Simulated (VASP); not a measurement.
LuP in VASP: convergence with PREC

The system is LuP.

```
Lu P
1.0
     0.00000    2.76186    2.76186
     2.76186    0.00000    2.76186
     2.76186    2.76186    0.00000
Lu P
1 1
Direct
  0.99777 0.99844 0.00009
  0.50599 0.49848 0.49251
```

The cell comes from a database or a generator and needn't be the stable form of this composition.

The cell isn't the ideal one: atoms moved at random, drawn with an rms of 0.02 Å.

```yaml
Program: VASP 6.6.1
Task: single point
Functional: PBE
Potentials_or_basis: VASP PAW PBE potentials, release 64 (Lu, P)
Cutoff: 520 eV
k_mesh: 6 × 6 × 6
Occupations: gaussian, width 0.02 eV
Spin: no spin polarisation
```

These are the settings of the first run; the series varies PREC, with any setting tied to it.

Hardware: 1 thread of Intel(R) Xeon(R) Platinum 8488C (Sapphire Rapids), with other jobs on the host.

```csv
PREC,"energy less the tightest run, at zero smearing (meV/atom)",pressure (GPa),largest force (eV/Å),SCF cycles,CPU time (s),peak memory (GiB)
Low,-0.84,0.45,0.150,25,67,0.19
Medium,-0.33,0.68,0.151,27,67,0.2
Single,-0.33,0.69,0.151,27,230,0.2
Normal,-0.03,1.18,0.153,28,70,0.22
High,-0.07,0.34,0.152,31,230,0.21
Accurate,0.00,0.52,0.153,26,220,0.25
```

Against the tightest run, the energy stays within 1 meV/atom from Low on; the largest force stays within 0.005 eV/Å from Low on. Not settled before the last step: the pressure (to 0.1 GPa). The tightest run that finished is the yardstick and may itself not be fully converged.

Spin-orbit coupling is left out, which matters for the levels of Lu.
